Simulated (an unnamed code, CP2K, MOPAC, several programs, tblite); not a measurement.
Energy against volume for ZnCu₂GeS₄ (I-42m) from a database structure, at fixed shape and fractional coordinates, computed by several methods (PBE and r2SCAN, where shown, with plane waves in the unnamed code); the cell shown is that of r2SCAN. With free coordinates or axes held, a curve is too stiff, and on another method's shape its minimum isn't the method's own volume. The symmetry is I-42m (No. 121, tetragonal); a = 5.280 Å, c = 10.627 Å in the conventional setting, 18.52 Å³ an atom. Around Zn lie 4 S at 2.35 Å; around Cu lie 4 S at 2.28 Å; around Ge lie 4 S at 2.26 Å; around S lie 1 Ge at 2.26 Å and 2 Cu at 2.28 Å and 1 Zn at 2.35 Å. The values are computed, spin-unpolarised, and not measurements. Energies count from each curve's lowest point; fits are third-order Birch-Murnaghan.

```
CELL_PARAMETERS angstrom
-2.64017 2.64017 5.31340
2.64017 -2.64017 5.31340
2.64017 2.64017 -5.31340
ATOMIC_POSITIONS crystal
Zn 0.00000 0.00000 0.00000
Cu 0.25000 0.75000 0.50000
Cu 0.75000 0.25000 0.50000
Ge 0.50000 0.50000 0.00000
S 0.86913 0.86913 0.48438
S 0.13087 0.61525 0.00000
S 0.38475 0.38475 0.51562
S 0.61525 0.13087 0.00000
```

Question: PBE/DZVP (CP2K), on the shape of the cell shown, gives
```csv
V (Å³/atom),E (meV/atom)
16.296,144.29
17.407,49.11
18.519,6.05
19.630,0.00
20.741,20.90
```
What equilibrium volume and bulk modulus follow?

Answer: V₀ = 19.28 Å³ an atom and B₀ = 74 GPa.

Question: PM7 (MOPAC), on the shape of the cell shown, as a cluster of 64 atoms at the zone centre, gives
```csv
V (Å³/atom),E (meV/atom)
16.296,88.64
17.407,19.67
18.519,0.00
19.630,16.20
20.741,57.39
```
What equilibrium volume and bulk modulus follow?

Answer: V₀ = 18.51 Å³ an atom and B₀ = 84 GPa.

Question: GFN2-xTB (tblite), on the shape of the cell shown, as a cluster of 64 atoms at the zone centre, gives
```csv
V (Å³/atom),E (meV/atom)
16.296,139.71
17.407,54.49
18.519,12.32
19.630,0.00
20.741,5.42
```
What equilibrium volume and bulk modulus follow?

Answer: V₀ = 19.77 Å³ an atom and B₀ = 45 GPa.

r2SCAN, on the shape of its own relaxed cell:
```csv
V (Å³/atom),E (meV/atom)
17.407,19.91
17.963,4.68
18.519,0.00
19.074,4.20
19.630,15.87
```
V₀ = 18.52 Å³ an atom and B₀ = 85 GPa.

PBE, on the shape of its own relaxed cell:
```csv
V (Å³/atom),E (meV/atom)
17.967,18.00
18.541,4.24
19.114,0.00
19.687,3.77
20.261,14.23
```
V₀ = 19.11 Å³ an atom and B₀ = 74 GPa.

Wall times, where recorded: PBE single point in the unnamed code (5 runs, 8 atoms), 13 to 16 s each on 2 threads; r2SCAN single point in the unnamed code (5 runs, 8 atoms), 25 to 32 s each on 2 threads. They ran on Arm Neoverse V2. Each time covers all that its run computed. The hosts were shared, and the unnamed code was a development build.
